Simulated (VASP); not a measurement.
The system is LaF3.

```
La F
1.0
     0.00000    2.93164    2.93164
     2.93164    0.00000    2.93164
     2.93164    2.93164    0.00000
La F
1 3
Direct
  0.00000 0.00000 0.00000
  0.75000 0.75000 0.75000
  0.25000 0.25000 0.25000
  0.50000 0.50000 0.50000
```

Measurements of this composition are mostly on another form, of space group No. 165.

* Program: VASP 6.6.1
* Task: single point
* Functional: PBE
* Potentials or basis: VASP PAW PBE potentials, release 64 (La, F)
* Cutoff: 520 eV
* k mesh: 8 × 8 × 8
* Occupations: fermi-dirac, width 0.05 eV
* Spin: no spin polarisation

On this cell: pressure -0.1 GPa; largest force zero by symmetry; band gap on the k mesh 4.98 eV, direct.

The same run follows on a disturbed copy (atoms moved at random, drawn with an rms of 0.05 Å):

```
La F
1.0
     0.00000    2.93164    2.93164
     2.93164    0.00000    2.93164
     2.93164    2.93164    0.00000
La F
1 3
Direct
  0.01086 0.98258 0.01511
  0.75193 0.74190 0.74757
  0.23686 0.26266 0.25918
  0.50343 0.49343 0.51008
```

**Question.** What does the disturbed cell give?

**Answer.** The energy moves by +8.3 meV/atom; pressure 0.4 GPa; largest force 0.505 eV/Å; band gap on the k mesh 4.92 eV, indirect (least direct gap 4.93 eV).

Forces in eV/Å, atoms in the order of the input:
```
La   0.060 -0.221  0.073
F    0.275  0.222  0.041
F   -0.394  0.300 -0.100
F    0.058 -0.300 -0.013
```

Stress tensor (GPa, compression positive):
```
 0.42  0.06 -0.06
 0.06  0.25  1.00
-0.06  1.00  0.43
```

Caveats: spin-orbit coupling is left out, which moves the levels of the heavy elements.

A k mesh can miss the band edges.

Cost: of two timed runs behind this (PBE single point; inputs of 4 atoms), the shorter took 23 s of wall time and the longer 2.7 min, on one MPI rank of AMD EPYC 9R45 (Zen 5). Launch command: `mpirun -np 1 vasp_std > vasp.out`. The hosts were shared with other jobs.
